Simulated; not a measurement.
The system is Si.

```xyz
1
Lattice="-1.6322 1.6888 1.1667 1.7308 -1.6933 1.2937 1.6246 1.6857 -1.1723" Properties=species:S:1:pos:R:3 pbc="T T T"
Si    0.0000    0.0000    0.0000
```

This isn't the form of Si at room conditions, which is diamond.

The cell isn't the ideal one: cell sheared at random, sigma 0.06, atoms nudged by 0.01 Å.

| Quantity | Value |
| --- | --- |
| Program | unnamed code |
| Task | relaxation of cell and atoms |
| Functional | revPBE |
| Potentials or basis | built-in PAW |
| Cutoff | 420 eV (not typed: the program's choice for these potentials) |
| k mesh | 13 × 13 × 11 |
| Occupations | fermi-dirac, width 0.05 eV |
| Spin | no spin polarisation |

At the start: volume 13.91 Å³/atom.

Problem. How do energy, volume and symmetry change on relaxing?

Solution. It ends after 12 steps and the volume is 14.83 Å³/atom (+6.7 %); space group C2/m (No. 12, to 0.05 Å).

Step by step:
```tsv
step	energy change (eV)	largest force (eV/Å)	volume (Å³)
1	0.0000	0.0000	13.91
2	-0.0252	0.0000	14.40
3	-0.0398	0.0000	14.76
4	-0.0412	0.0000	14.78
5	-0.0430	0.0000	14.78
6	-0.0450	0.0000	14.80
7	-0.0455	0.0000	14.83
8	-0.0457	0.0000	14.84
9	-0.0457	0.0000	14.83
10	-0.0460	0.0000	14.83
11	-0.0460	0.0000	14.83
12	-0.0460	0.0000	14.83
```

Final structure:
```xyz
1
Lattice="-1.6103 1.6947 1.1950 1.7837 -1.6956 1.4262 1.5900 1.6757 -1.1956" Properties=species:S:1:pos:R:3 pbc="T T T"
Si    0.0000    0.0000    0.0000
```

Caveat: the plane-wave basis is chosen anew once the cell has moved, so the energies of steps on either side of that aren't comparable; the PAW data sets come from PBE, with cores solved anew for the run's functional, which leaves a small shift of forces and pressure.

Cost: the revPBE cell relaxation behind this took 85 s of wall time on 2 threads of Intel Xeon at 2.5 GHz (Skylake/Cascade Lake), with a peak memory of 0.45 GiB. Command: `dft run input.yaml --threads 2 --pin off --max-ram 5632MiB --backend cpu --events-out ev --progress --plain --runs-dir out`. The host was shared, and the program was a development build.
